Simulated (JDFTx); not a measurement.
# HgS (F-43m) in JDFTx: notebook

The runs below take HgS through single point, with LDA, PBEsol.

Everything below comes from runs of JDFTx 1.7.0 (patched build). Logs are shortened: lines on timing, memory, paths and dates and some standing lists are left out, and cuts for length are marked. The log counts tension as positive stress, the text compression.

**1. The crystal as given**

The structure is cubic, space group F-43m (No. 216). Conventional cell: a = 5.852 Å, b = 5.852 Å, c = 5.852 Å, α = 90.00°, β = 90.00°, γ = 90.00°. Around Hg (site symmetry -43m) lie 4 S at 2.53 Å. S (site symmetry -43m) is surrounded by 4 Hg at 2.53 Å.

Measurements of this composition are mostly on another form, of space group No. 152.

**2. Single point, LDA**

Input file HgS.in:

```
include HgS.lattice
coords-type Lattice
include HgS.ionpos

ion-species pseudo/Hg.upf
ion-species pseudo/S.upf
elec-cutoff 30 240
elec-ex-corr lda-PW
kpoint-folding 8 8 8
elec-smearing Gauss 0.0018374661
elec-n-bands 19
electronic-SCF nIterations 100 energyDiffThreshold 1e-09
electronic-minimize nIterations 30 energyDiffThreshold 1e-7
converge-empty-states yes
forces-output-coords Cartesian

dump-name run.$VAR
dump End Ecomponents EigStats BandEigs Kpoints Forces Stress
```

Input file HgS.lattice:

```
lattice \
    0.0000000000     5.5290551817     5.5290551817 \
    5.5290551817     0.0000000000     5.5290551817 \
    5.5290551817     5.5290551817     0.0000000000
```

Input file HgS.ionpos:

```
ion Hg     0.0000000000     0.0000000000     0.0000000000 1
ion S      0.7500000000     0.7500000000     0.7500000000 1
```

Potentials or basis: PseudoDojo-SR-LDA-0.4.1-standard with smoothed tails.

On the command line:

```
$ jdftx -c 1 -i HgS.in -o HgS.out
```

What it wrote:

```text
*************** JDFTx 1.7.0 (patched build) ***************

Input parsed successfully to the following command list (including defaults):
[... the input with its defaults ...]

---------- Setting up symmetries ----------

Found 48 point-group symmetries of the bravais lattice
Found 24 space-group symmetries with basis
Applied RMS atom displacement 0 bohrs to make symmetries exact.

---------- Initializing the Grid ----------
R =
[            0      5.52906      5.52906  ]
[      5.52906            0      5.52906  ]
[      5.52906      5.52906            0  ]
unit cell volume = 338.051
G =
[  -0.568197   0.568197   0.568197  ]
[   0.568197  -0.568197   0.568197  ]
[   0.568197   0.568197  -0.568197  ]
Minimum fftbox size, Smin = [  56  56  56  ]
Chosen fftbox size, S = [  56  56  56  ]

---------- Initializing tighter grid for wavefunction operations ----------
R =
[            0      5.52906      5.52906  ]
[      5.52906            0      5.52906  ]
[      5.52906      5.52906            0  ]
unit cell volume = 338.051
G =
[  -0.568197   0.568197   0.568197  ]
[   0.568197  -0.568197   0.568197  ]
[   0.568197   0.568197  -0.568197  ]
Minimum fftbox size, Smin = [  40  40  40  ]
Chosen fftbox size, S = [  40  40  40  ]

---------- Exchange Correlation functional ----------
Initalized Slater LDA exchange.
Initalized Perdew-Wang LDA correlation.

---------- Setting up pseudopotentials ----------
Width of ionic core gaussian charges (only for fluid interactions / plotting) set to 0

Reading pseudopotential file 'pseudo/Hg.upf':
  'Hg' pseudopotential, 'SLA  PW   NOGX NOGC' functional
  Generated using ONCVPSP code by D. R. Hamann
  20 valence electrons, 4 orbitals, 7 projectors, 1001 radial grid points, with lMax = 3
    5S    l: 0   occupation:  2.0   eigenvalue: -4.356959
    5P    l: 1   occupation:  6.0   eigenvalue: -2.453404
    5D    l: 2   occupation: 10.0   eigenvalue: -0.370031
    6S    l: 0   occupation:  2.0   eigenvalue: -0.261959
  Core radius for overlap checks: 1.57 bohrs.

Reading pseudopotential file 'pseudo/S.upf':
  'S' pseudopotential, 'SLA  PW   NOGX NOGC' functional
  Generated using ONCVPSP code by D. R. Hamann
  6 valence electrons, 2 orbitals, 6 projectors, 1001 radial grid points, with lMax = 2
    3S    l: 0   occupation:  2.0   eigenvalue: -0.635064
    3P    l: 1   occupation:  4.0   eigenvalue: -0.261175
  Core radius for overlap checks: 1.67 bohrs.

Initialized 2 species with 2 total atoms.

Folded 1 k-points by 8x8x8 to 512 k-points.

---------- Setting up k-points, bands, fillings ----------
Adding inversion symmetry to k-mesh for non-inversion-symmetric unit cell.
Reduced to 29 k-points under symmetry.
Computing the number of bands and number of electrons
Calculating initial fillings.
nElectrons:  26.000000   nBands: 19   nStates: 29

----- Setting up reduced wavefunction bases (one per k-point) -----
average nbasis = 2653.041 , ideal nbasis = 2653.131

---------- Setting up ewald sum ----------
Optimum gaussian width for ewald sums = 2.511201 bohr.
Real space sum over 1331 unit cells with max indices [  5  5  5  ]
Reciprocal space sum over 2197 terms with max indices [  6  6  6  ]

---------- Allocating electronic variables ----------
Initializing wave functions:  linear combination of atomic orbitals
Note: number of bands (19) exceeds available atomic orbitals (14)
Hg pseudo-atom occupations:   s ( 2 2 )  p ( 6 )  d ( 10 )
S pseudo-atom occupations:   s ( 2 )  p ( 4 )
	FillingsUpdate:  mu: +0.361752644  nElectrons: 26.000000
LCAOMinimize: Iter:   0  F: -166.6372174206960608  |grad|_K:  3.178e-03  alpha:  1.000e+00
	FillingsUpdate:  mu: +0.322917159  nElectrons: 26.000000
LCAOMinimize: Iter:   1  F: -166.6654480210848988  |grad|_K:  5.639e-05  alpha:  5.353e-01  linmin:  1.723e-01  cgtest: -5.231e-01
	FillingsUpdate:  mu: +0.322748694  nElectrons: 26.000000
[... 4 lines of inner loops ...]
LCAOMinimize: Iter:   4  F: -166.6654613915603989  |grad|_K:  1.375e-07  alpha:  7.959e-01  linmin: -2.495e-03  cgtest:  7.654e-03
	FillingsUpdate:  mu: +0.323128405  nElectrons: 26.000000
LCAOMinimize: Iter:   5  F: -166.6654613916544747  |grad|_K:  4.796e-09  alpha:  9.558e-01  linmin:  1.950e-01  cgtest: -9.224e-01
LCAOMinimize: Converged (|Delta F|<1.000000e-06 for 2 iters).

-------- Electronic minimization -----------
Will mix electronic density at each iteration.
	FillingsUpdate:  mu: +0.323128405  nElectrons: 26.000000
	FillingsUpdate:  mu: +0.317168358  nElectrons: 26.000000
SCF: Cycle:  0   F: -166.736503915754668   dF: -7.104e-02   |Residual|: 9.847e-02   |deigs|: 1.144e-01
	FillingsUpdate:  mu: +0.300740665  nElectrons: 26.000000
SCF: Cycle:  1   F: -166.751377698497066   dF: -1.487e-02   |Residual|: 3.235e-02   |deigs|: 1.190e-02
	FillingsUpdate:  mu: +0.296143305  nElectrons: 26.000000
SCF: Cycle:  2   F: -166.752074166115221   dF: -6.965e-04   |Residual|: 9.339e-03   |deigs|: 2.934e-03
	FillingsUpdate:  mu: +0.296618228  nElectrons: 26.000000
SCF: Cycle:  3   F: -166.752093204303065   dF: -1.904e-05   |Residual|: 2.785e-03   |deigs|: 9.246e-04
	FillingsUpdate:  mu: +0.296936413  nElectrons: 26.000000
SCF: Cycle:  4   F: -166.752096190721346   dF: -2.986e-06   |Residual|: 5.145e-04   |deigs|: 5.165e-04
	FillingsUpdate:  mu: +0.297007422  nElectrons: 26.000000
SCF: Cycle:  5   F: -166.752096656683136   dF: -4.660e-07   |Residual|: 2.286e-04   |deigs|: 2.172e-04
	FillingsUpdate:  mu: +0.297025681  nElectrons: 26.000000
SCF: Cycle:  6   F: -166.752096827570625   dF: -1.709e-07   |Residual|: 5.214e-05   |deigs|: 1.474e-04
	FillingsUpdate:  mu: +0.297018244  nElectrons: 26.000000
SCF: Cycle:  7   F: -166.752096885482018   dF: -5.791e-08   |Residual|: 3.282e-05   |deigs|: 1.396e-04
	FillingsUpdate:  mu: +0.297020739  nElectrons: 26.000000
SCF: Cycle:  8   F: -166.752096908030040   dF: -2.255e-08   |Residual|: 1.565e-05   |deigs|: 1.158e-04
	FillingsUpdate:  mu: +0.297023656  nElectrons: 26.000000
SCF: Cycle:  9   F: -166.752096917466787   dF: -9.437e-09   |Residual|: 8.460e-06   |deigs|: 9.630e-05
	FillingsUpdate:  mu: +0.297024153  nElectrons: 26.000000
SCF: Cycle: 10   F: -166.752096921216122   dF: -3.749e-09   |Residual|: 6.597e-06   |deigs|: 1.470e-04
	FillingsUpdate:  mu: +0.297023137  nElectrons: 26.000000
SCF: Cycle: 11   F: -166.752096922900677   dF: -1.685e-09   |Residual|: 4.061e-06   |deigs|: 1.102e-04
	FillingsUpdate:  mu: +0.297023202  nElectrons: 26.000000
SCF: Cycle: 12   F: -166.752096923528171   dF: -6.275e-10   |Residual|: 4.009e-06   |deigs|: 6.814e-05
	FillingsUpdate:  mu: +0.297023276  nElectrons: 26.000000
SCF: Cycle: 13   F: -166.752096923793260   dF: -2.651e-10   |Residual|: 5.095e-06   |deigs|: 5.829e-05
SCF: Converged (|Delta E|<1.000000e-09 for 2 iters).

Setting wave functions to eigenvectors of Hamiltonian
Converging empty states (this may take a while): |deigs|: 4.948e-04

# Stress tensor in Cartesian coordinates [Eh/a0^3]:
[   5.1449e-05            0            0  ]
[            0   5.1449e-05            0  ]
[            0            0   5.1449e-05  ]

# Ionic positions in lattice coordinates:
ion Hg   0.000000000000000   0.000000000000000   0.000000000000000 1
ion S   0.750000000000000   0.750000000000000   0.750000000000000 1

# Forces in Cartesian coordinates:
force Hg  -0.000000000000000   0.000000000000000   0.000000000000000 1
force S  -0.000000000000000   0.000000000000000  -0.000000000000000 1

# Energy components:
   Eewald =      -99.0885614767259568
       EH =       52.9132803327818948
     Eloc =     -159.8693156629483951
      Enl =        7.3313022235738092
      Exc =      -30.6129187285545079
 Exc_core =       11.0383360742637677
       KE =       51.5357929449526324
-------------------------------------
     Etot =     -166.7520842926567752
       TS =        0.0000126311364946
-------------------------------------
        F =     -166.7520969237932604

IonicMinimize: Iter:   0  F: -166.752096923793260  |grad|_K:  6.621e-36
IonicMinimize: Converged (|grad|_K<1.000000e-04).

#--- Lowdin population analysis ---
# oxidation-state Hg +1.104
# oxidation-state S -0.882

Dumping 'run.eigStats' ...
	eMin: -3.916519 at state 1 ( [ +0.000000 +0.000000 +0.125000 ] spin 0 )
	HOMO: +0.295759 at state 0 ( [ +0.000000 +0.000000 +0.000000 ] spin 0 )
	mu  : +0.297024
	LUMO: +0.320437 at state 1 ( [ +0.000000 +0.000000 +0.125000 ] spin 0 )
	eMax: +0.751739 at state 28 ( [ +0.250000 +0.500000 -0.250000 ] spin 0 )
	HOMO-LUMO gap: +0.024678
	Optical gap  : +0.030365 at state 1 ( [ +0.000000 +0.000000 +0.125000 ] spin 0 )
Done!
[note: the HOMO, LUMO and gaps printed at the end count levels as full or empty at half filling, so they show a gap where a level is partly filled]
[note: the Lowdin charges miss the electrons that lie outside the files' atomic orbitals]
```

It took 65 s on 1 thread of Arm Neoverse V2, shared host; peak memory 0.12 GiB.

Results:

```
Free energy            : -4537.5557 eV
Pressure               : -1.5 GPa
Band gap on the k mesh : none (metal or under the smearing width)
```

The run has no spin-orbit coupling, so splittings on Hg are missing.

**3. Single point, LDA**

Input file HgS.in:

```
lattice \
    0.0000000000     5.5290551817     5.5290551817 \
    5.5290551817     0.0000000000     5.5290551817 \
    5.5290551817     5.5290551817     0.0000000000
coords-type Lattice
ion Hg     0.0000000000     0.0000000000     0.0000000000 1
ion S      0.7500000000     0.7500000000     0.7500000000 1

ion-species pseudo/Hg.upf
ion-species pseudo/S.upf
elec-cutoff 30 240
elec-ex-corr lda-PW
kpoint-folding 8 8 8
elec-smearing Fermi 0.0018374661
elec-n-bands 19
electronic-SCF nIterations 100 energyDiffThreshold 1e-09
electronic-minimize nIterations 30 energyDiffThreshold 1e-7
converge-empty-states yes
forces-output-coords Cartesian

dump-name run.$VAR
dump End Ecomponents EigStats BandEigs Kpoints Forces Stress ElecDensity
```

Potentials or basis: PseudoDojo-SR-LDA-0.4.1-standard with smoothed tails.

On the command line:

```
$ jdftx -c 1 -i HgS.in -o HgS.out
```

It took 65 s on 1 thread of Arm Neoverse V2, shared host; peak memory 0.12 GiB.

It converged, with:

```
Free energy            : -4537.5558 eV
Pressure               : -1.5 GPa
Band gap on the k mesh : none (metal or under the smearing width)
```

Levels at points of the mesh, in eV from the Fermi level:
```tsv
k point	band 11	band 12	band 13	band 14	band 15	band 16
(0.00, 0.00, 0.00)	-0.73	-0.06	-0.06	-0.06	5.79	5.79
(0.00, 0.00, 0.50)	-5.68	-1.05	-1.05	1.35	6.54	6.54
(0.00, 0.50, 0.50)	-5.01	-2.43	-2.43	3.03	3.14	8.16
```

**4. Single point, PBEsol**

Input file HgS.in:

```
lattice \
    0.0000000000     2.9258500000     2.9258500000 \
    2.9258500000     0.0000000000     2.9258500000 \
    2.9258500000     2.9258500000     0.0000000000
latt-scale 1.889726124626 1.889726124626 1.889726124626
coords-type Lattice
ion Hg     0.0000000000     0.0000000000     0.0000000000 1
ion S      0.7500000000     0.7500000000     0.7500000000 1

ion-species pseudo/Hg.upf
ion-species pseudo/S.upf
elec-cutoff 33 264
elec-ex-corr gga-PBEsol
kpoint-folding 8 8 8
elec-smearing Fermi 0.0018374661
elec-n-bands 19
electronic-SCF nIterations 100 energyDiffThreshold 1e-09
electronic-minimize nIterations 30 energyDiffThreshold 1e-7
converge-empty-states yes
forces-output-coords Cartesian

dump-name run.$VAR
dump End Ecomponents EigStats BandEigs Kpoints Forces Stress ElecDensity Dtot KEdensity
```

Potentials or basis: PseudoDojo-SR-PBEsol-0.4.1-standard with smoothed tails.

On the command line:

```
$ jdftx -c 1 -i HgS.in -o HgS.out
```

It took 2.1 min on 1 thread of Arm Neoverse V2, shared host; peak memory 0.14 GiB.

Results (log left out):

```yaml
Free_energy: -4528.6876 eV
Pressure: 0.7 GPa
Band_gap_on_the_k_mesh: none (metal or under the smearing width)
```

Levels at points of the mesh, in eV from the Fermi level:
```
           k point  band 11  band 12  band 13  band 14  band 15  band 16
(0.00, 0.00, 0.00)    -0.62    -0.06    -0.06    -0.06     5.85     5.85
(0.00, 0.00, 0.50)    -5.65    -1.05    -1.05     1.44     6.59     6.59
(0.00, 0.50, 0.50)    -4.97    -2.42    -2.42     3.10     3.23     8.29
```

Caveat: the empty levels aren't tightly converged. Spin-orbit coupling is left out, which matters for the levels of Hg.

**5. Single point, LDA (the cell as VASP's run set it)**

Input file HgS.in:

```
include HgS.lattice
coords-type Lattice
include HgS.ionpos

ion-species pseudo/Hg.upf
ion-species pseudo/S.upf
elec-cutoff 30 240
elec-ex-corr lda-PW
kpoint-folding 8 8 8
elec-smearing Gauss 0.00036749322
elec-n-bands 19
electronic-SCF nIterations 100 energyDiffThreshold 1e-09
electronic-minimize nIterations 30 energyDiffThreshold 1e-7
converge-empty-states yes
forces-output-coords Cartesian

dump-name run.$VAR
dump End Ecomponents EigStats BandEigs Kpoints Forces Stress ElecDensity Dtot KEdensity
```

Input file HgS.lattice:

```
lattice \
    7.8192648223     3.9096324112     3.9096324112 \
    0.0000000000     6.7716819751     2.2572273250 \
    0.0000000000     0.0000000000     6.3844029928
```

HgS.ionpos is that of step 2.

Potentials or basis: PseudoDojo-SR-LDA-0.4.1-standard with smoothed tails.

On the command line:

```
$ jdftx -c 1 -i HgS.in -o HgS.out
```

Run time: 47 s. Hardware: 1 thread of Intel Xeon 6975P-C (Granite Rapids), shared host; peak memory 0.12 GiB.

Results (log left out):

```
Free energy            : -4537.5555 eV
Pressure               : -1.5 GPa
Band gap on the k mesh : none (metal or under the smearing width)
```

Levels at points of the mesh, in eV from the Fermi level:
```
           k point  band 9  band 10  band 11  band 12  band 13  band 14  band 15  band 16  band 17  band 18
(0.00, 0.00, 0.00)   -6.22    -6.22    -0.68    -0.01    -0.01    -0.01     5.84     5.84     5.84     9.58
(0.00, 0.00, 0.50)   -6.15    -5.82    -5.63    -1.00    -1.00     1.40     6.59     6.59     6.67     9.81
(0.00, 0.50, 0.50)   -6.06    -5.80    -4.96    -2.38    -2.38     3.08     3.19     8.21    10.04    10.04
```

The run has no spin-orbit coupling, so splittings on Hg are missing.

**6. The runs side by side**

```csv
level,potentials or basis,cell,cutoff (eV),smearing,gap on the mesh (eV),pressure (GPa)
LDA,PseudoDojo-SR-LDA-0.4.1-standard with smoothed tails,as given,816,gaussian 0.1 eV,none,-1.5
LDA,PseudoDojo-SR-LDA-0.4.1-standard with smoothed tails,as given,816,fermi-dirac 0.05 eV,none,-1.5
PBEsol,PseudoDojo-SR-PBEsol-0.4.1-standard with smoothed tails,as given,898,fermi-dirac 0.05 eV,none,0.7
LDA,PseudoDojo-SR-LDA-0.4.1-standard with smoothed tails,the cell as VASP's run set it,816,gaussian 0.02 eV,none,-1.5
```

Alike in all rows: task single point; no spin polarisation; k mesh 8 × 8 × 8.

Caveats: the empty levels aren't tightly converged (some runs).

Total energies depend on the potentials used, so only differences within one code and one set of settings carry meaning.
